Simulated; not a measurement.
HfPd:

```xyz
2
Lattice="3.3056 0.0000 0.0000 0.0000 3.3056 0.0000 0.0000 0.0000 3.3056" Properties=species:S:1:pos:R:3 pbc="T T T"
Hf    0.0000    0.0000    0.0000
Pd    1.6528    1.6528    1.6528
```

The cell comes from a database or a generator and needn't be the stable form of this composition.

```yaml
Program: an electronic-structure code
Task: relaxation of cell and atoms
Functional: LDA
Potentials_or_basis: all-electron LAPW, scalar-relativistic
Basis_error_allowed: 0.001 eV/atom
k_mesh: 8 × 8 × 8
Occupations: fermi-dirac, width 0.05 eV
Spin: no spin polarisation
```

At the start: volume 18.06 Å³/atom.

Task: Where does the relaxation end?

Result: Over 5 steps the energy falls by 18.5 meV/atom and the volume is 17.27 Å³/atom (-4.4 %); space group Pm-3m (No. 221, to 0.05 Å).

Step by step:
```csv
step,energy change (eV),largest force (eV/Å),volume (Å³)
1,0.0000,0.0000,36.12
2,-0.0361,0.0000,34.79
3,-0.0371,0.0000,34.53
4,-0.0371,0.0000,34.54
5,-0.0371,0.0000,34.54
```

Final structure:
```cif
data_structure
_symmetry_space_group_name_H-M 'P 1'
_symmetry_Int_Tables_number 1
_cell_length_a 3.2568
_cell_length_b 3.2568
_cell_length_c 3.2568
_cell_angle_alpha 90.000
_cell_angle_beta 90.000
_cell_angle_gamma 90.000
_cell_volume 34.54
loop_
_atom_site_label
_atom_site_type_symbol
_atom_site_fract_x
_atom_site_fract_y
_atom_site_fract_z
_atom_site_occupancy
Hf1 Hf 0.00000 0.00000 0.00000 1
Pd1 Pd 0.50000 0.50000 0.50000 1
```

Cost: the LDA cell relaxation behind this (2 atoms in its input) took 52 s of wall time on one thread of Intel Xeon Platinum 8488C (Sapphire Rapids), with a peak memory of 0.39 GiB. Command: `dft run input.yaml --threads 1 --pin off --max-ram 3072MiB --backend cpu --events-out ev --progress --plain --runs-dir out`. The host was shared, and the program was a development build.
